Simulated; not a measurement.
# Calculated with an electronic-structure code: SrRh2, relaxation

Input:

```yaml
crystal:
  lattice:
    - [0.0, 3.842532, 3.842532]
    - [3.842532, 0.0, 3.842532]
    - [3.842532, 3.842532, 0.0]
  atoms:
    - { symbol: Rh, position: [0.625, 0.625, 0.625] }
    - { symbol: Rh, position: [0.125, 0.625, 0.625] }
    - { symbol: Rh, position: [0.625, 0.625, 0.125] }
    - { symbol: Rh, position: [0.625, 0.125, 0.625] }
    - { symbol: Sr, position: [0.0, 0.0, 0.0] }
    - { symbol: Sr, position: [0.25, 0.25, 0.25] }
  symmetry: { tolerance: 0.0003 }
kpoints:
  mp_grid: { grid: [6, 6, 6], shift: [0, 0, 0] }
magnetization:
  noncollinear: true
  spin_orbit: true
scf:
  occupations: { method: fermi_dirac }
  lower_state_search: "off"
hamiltonian:
  pseudopotentials: { kind: paw_fr }
  xc: r2scan
basis:
  ecutwfc: 500
  fft_grid_basis: typed
relax:
  max_steps: 40
  cell: { p_target: 0.0 }
  f_tol: 0.03
output:
  forces: true
  stress: true
  eigenvalues: true
  bader: true
  populations: true
  elf: true
  write_potential: true
  volumetric_format: npy
  dos:
    e_range: [-12, 8]
    de: 0.05
    projected: { site_lists: { Rh: [Rh], Sr: [Sr] } }
    method: { smearing: { sigma: 0.1, scheme: gaussian } }
checkpoint:
  read: saved_state
```

Launch command:

```bash
dft run input.yaml --threads 2 --pin off --max-ram 2560MiB --backend cpu --events-out ev --progress --plain --runs-dir out
```

Origin of the cell: a database entry, scaled a little.

The smearing width isn't typed, so it takes its default of 0.1 eV.

The saved state is a converged single point of the same cell.

Steps («new basis» is an SCF on plane waves selected anew at the same cell):

| step | ΔF (meV/atom) | max force component (eV/Å) | P (GPa) | volume (Å³) | SCF iterations | step was |
| --- | --- | --- | --- | --- | --- | --- |
| 1 | 0.0 | 0.000 | 0.57 | 113.47 | 8 | accepted |
| 2 | 0.0 | 0.000 | -0.54 | 114.54 | 7 | accepted |
| 3 | -0.1 | 0.000 | 0.00 | 114.02 | 6 | accepted |
| 4 | -0.2 | 0.000 | 0.00 | 114.02 | 7 | new basis |

The starting structure.

Space group Fd-3m (No. 227); the run's cell has a = 5.434 Å, b = 5.434 Å, c = 5.434 Å, α = 60.00°, β = 60.00°, γ = 60.00°. Shortest distances: Rh–Rh 2.72 Å, Rh–Sr 3.19 Å, Sr–Sr 3.33 Å.

After:

Space group Fd-3m (No. 227); the run's cell has a = 5.443 Å, b = 5.443 Å, c = 5.443 Å, α = 60.00°, β = 60.00°, γ = 60.00°. Shortest distances: Rh–Rh 2.72 Å, Rh–Sr 3.19 Å, Sr–Sr 3.33 Å.

```xyz
6
Lattice="0.0000 3.8487 3.8487 3.8487 0.0000 3.8487 3.8487 3.8487 0.0000" Properties=species:S:1:pos:R:3 pbc="T T T"
Rh    4.8109    4.8109    4.8109
Rh    4.8109    2.8865    2.8865
Rh    2.8865    2.8865    4.8109
Rh    2.8865    4.8109    2.8865
Sr    0.0000    0.0000    0.0000
Sr    1.9243    1.9243    1.9243
```

```
Free energy lowered by  : 0.2 meV/atom
Volume change           : 0.48 %
Final pressure          : 0.00 GPa
Relaxation steps listed : 4
```

Caveats: no moments, though an odd count or open d shells may carry them; the relaxation held the start's symmetry, so the end may be a saddle point.

Time: 240 s of wall time on 2 CPU thread(s) of a shared host, from a saved density.
